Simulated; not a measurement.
# RbLaS2 squeezed and stretched

A database entry relaxed whole under r2SCAN (R-3m):

```yaml
crystal:
  lattice:
    - [2.15908, 1.24655, 7.65134]
    - [-2.15908, 1.24655, 7.65134]
    - [0.00000, -2.49309, 7.65134]
  atoms:
    - { symbol: Rb, position: [0.00000, 0.00000, 0.00000] }
    - { symbol: La, position: [0.50000, 0.50000, 0.50000] }
    - { symbol: S, position: [0.23312, 0.23312, 0.23312] }
    - { symbol: S, position: [0.76688, 0.76688, 0.76688] }
```

The cell was scaled uniformly, its shape held, and the atoms relaxed at each volume with plane-wave PAW DFT (r2SCAN, 500 eV, 8×8×8 Γ-centred mesh, fermi-dirac occupations of width 0.020 eV; no spin, no spin-orbit coupling). One row is withheld.

```tsv
volume (Å³/atom)	energy over the lowest (meV/atom)	pressure (GPa)	gap over mesh and path (eV)
29.036	15.8	2.88	2.890
29.654	6.8	1.81	2.930
30.271	?	?	?
30.889	0.0	0.00	2.999
31.507	1.5	-0.76	3.029
32.125	5.7	-1.44	3.057
32.743	12.5	-2.06	3.081
```

Fit the pressures of the other rows to the third-order Birch-Murnaghan form.

With f = [(V₀/V)^(2/3) − 1]/2 and P = 3B₀f(1 + 2f)^(5/2)[1 + 3(B₀′ − 4)f/2], least squares gives V₀ = 30.89 Å³ an atom, B₀ = 40.4 GPa and B₀′ = 4.6; the rows miss the fit by less than 0.01 GPa. The slope of the energies differs from these pressures by less than 0.05 GPa.

How does the gap move with volume?

A parabola in ln(V/V₀) through the other rows has the slope dE_g/d ln V = +1.6 eV at V₀, so by B₀ the gap moves by -39 meV a GPa at this fixed shape: it narrows under pressure.

What does the withheld row hold?

The fit gives 0.86 GPa at 30.271 Å³; the run gave 0.86 GPa and 1.6 meV an atom. Its gap is 2.966 eV, against 2.966 eV from the parabola.

Caveats: the shape of the cell was held, so B₀ is an upper bound where the axes differ in stiffness; 0 K, fixed nuclei; the symmetry was kept, and this need not be the phase that is stable at 0 K; one mesh for all volumes; r2SCAN gaps lie as a rule under measured ones; the slope of the gap can be off by tens of per cent, more where shallow d levels or spin-orbit coupling act on the edges; pressure is positive in compression.

Run times: 8 timed runs behind this (inputs of 4 atoms) took 44 to 70 s of wall time each (median 66 s), on 2 threads of Arm Neoverse V1. Launch command: `dft run input.yaml --threads 2 --pin off --max-ram 5632MiB --backend cpu --events-out ev --progress --plain --runs-dir out`. The hosts were shared with other jobs. The program was a development build.
